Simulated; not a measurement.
## MnV: all-electron results

```
CELL_PARAMETERS angstrom
2.85577 0.00000 0.00000
0.00000 2.85577 0.00000
0.00000 0.00000 2.85577
ATOMIC_POSITIONS crystal
Mn 0.00000 0.00000 0.00000
V 0.50000 0.50000 0.50000
```

Atoms are numbered in the order listed.

Conventional cell: a = 2.856 Å, b = 2.856 Å, c = 2.856 Å, α = 90.00°, β = 90.00°, γ = 90.00°. Mn (atom 1) has 8 V at 2.47 Å as nearest neighbours. V (atom 2) is surrounded by 8 Mn at 2.47 Å.

Structure from Materials Project entry mp-316 (possibly hypothetical), not relaxed further.

Spin polarisation is left out, and whether a magnetic state lies lower isn't shown here.

All numbers are computed: DFT, r2SCAN, all-electron LAPW, scalar-relativistic; DFT, r2SCAN, PAW with the program's default frozen-core files, scalar-relativistic.

For LAPW: a Γ-centred 14×14×14 k mesh, Fermi–Dirac smearing of 0.08 eV, basis error target 0.5 meV/atom, no spin polarisation. PAW takes a cutoff of 500 eV at this cell (files made with PBE, cores remade for this functional). The runs share mesh, smearing and spin set-up. Values come from LAPW unless marked.

| Item | Value |
| --- | --- |
| Pressure at this cell | -0.63 GPa |
| Band gap | none: bands cross the Fermi level, a metal |
| Density of states at the Fermi level (0.2 eV bin) | 0.48 states/eV per cell |
| Löwdin charges (with 0.33 e of the cell spilling out of the atomic basis, so their sizes and signs hang on that basis) | Mn1 0.15, V2 0.19 e |
| Bader charges (from the PAW run) | Mn1 -0.80, V2 +0.80 e |
| Volume per atom | 11.64 Å³ |

Run times: of two timed runs behind this (inputs of 2 atoms), the shorter took 46 s of wall time and the longer 69 s, on one thread (processor not recorded). The program was a development build.
